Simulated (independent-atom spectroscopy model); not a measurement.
Calculated thin-foil intensities (RBEB ionisation, xraylib yields and rates) for an ideal detector. Only a fixed set of main lines is modelled (Kα, Kβ; from Sc Lℓ, Lη, Lα, Lβ1-4,6,15, Lγ1-3; from Gd Mα and Mβ, which are rough), and Siegbahn partners within 80 eV are merged at their weighted mean. Lines under 0.5 % are left out. Conditions: 200 keV beam, spectrum up to 10 keV.

Q: Which composition gives this spectrum?

```
energy (keV)  relative intensity
       0.811                 3.1
       0.831                0.72
       0.929                49.2
       0.949                12.6
       1.022                 2.5
       1.204                 4.5
       1.245                 1.7
       1.379               100.0
       1.419                42.8
       1.490                 5.9
       4.121                 1.8
       4.529                0.56
       4.649                46.1
       5.042                20.4
       5.062                 3.1
       5.143                 4.8
       5.384                 7.5
       5.792                 3.4
       6.069                 1.9
       8.041                47.0
       8.905                 6.3
```

In this model the signal per atom, relative to the largest, is 0.984 for the peak at 0.929, 1.00 for the peak at 1.379, 0.921 for the peak at 4.649.

A. La₂CuSe₄
B. LaCuSe₂
C. La₃Cu₂Se₄
D. La₂CuSe

A: B. Assignments: 0.811 Cu Lℓ, 0.831 Cu Lη, 0.929 Cu Lα1,2, 0.949 Cu Lβ1, 1.022 Cu Lβ3,4, 1.204 Se Lℓ, 1.245 Se Lη, 1.379 Se Lα1,2, 1.419 Se Lβ1, 1.490 Se Lβ3,4, 4.121 La Lℓ, 4.529 La Lη, 4.649 La Lα1,2, 5.042 La Lβ1, 5.062 La Lβ4, 5.143 La Lβ3, 5.384 La Lβ2,15, 5.792 La Lγ1, 6.069 La Lγ2,3, 8.041 Cu Kα1,2, 8.905 Cu Kβ1,3. Intensity over signal per atom gives Cu 49.2/0.984 ≈ 50, Se 100.0/1.00 ≈ 100, La 46.1/0.921 ≈ 50, in the ratio 1 : 2 : 1.
